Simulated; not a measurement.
## SrSnO$_{3}$: quadrupole couplings from first principles

```
Sr Sn O
1.0
     4.02540    0.00000    0.00000
     0.00000    4.02540    0.00000
     0.00000    0.00000    4.02540
Sr Sn O
1 1 3
Direct
  0.50000 0.50000 0.50000
  0.00000 0.00000 0.00000
  0.50000 0.00000 0.00000
  0.00000 0.50000 0.00000
  0.00000 0.00000 0.50000
```

Atom numbers follow the list: Sr1, Sn2, O3, O4, O5.

The cell comes from COD entry 1538368, which wasn't checked; take it as a given geometry. It is an old determination, and later ones may differ.

All numbers are computed: DFT, PBE, all-electron PAW with datasets made for the crystal, scalar-relativistic; DFT, PBE, PAW with the program's default frozen-core files, scalar-relativistic.

For the crystal-made all-electron datasets (AE datasets): a Γ-centred 6×6×6 k mesh, Fermi–Dirac smearing of 0.01 eV, cutoff 500 eV (chosen by the program for this cell), no spin polarisation. PAW takes a cutoff of 420 eV at this cell. The runs share mesh, smearing and spin set-up.

Spin–orbit coupling is left out, which moves gradients at and beside heavy atoms by some per cent and at worst by a factor of two.

Vzz is the principal value of largest size of the traceless field-gradient tensor, in 10²¹ V/m², and η = (Vxx − Vyy)/Vzz with |Vzz| ≥ |Vyy| ≥ |Vxx|.

```csv
site,site symmetry,"Vzz (η), AE datasets","Vzz (η), PAW"
Sr1,m-3m,0 (under 0.004),0 (under 0.004)
Sn2,m-3m,0 (under 0.004),0 (under 0.004)
O3,4/mm.m,8.52 (η = 0.00),8.63 (η = 0.00)
```

The Cartesian tensor at O3 from AE datasets, in 10²¹ V/m²:

```
 8.52  0.00  0.00
 0.00 -4.26  0.00
 0.00  0.00 -4.26
```

Run times: of two timed runs behind this (inputs of 5 atoms), the shorter needed 26 s of wall time and the longer 33 s, on 2 threads (processor not recorded). The program was a development build.
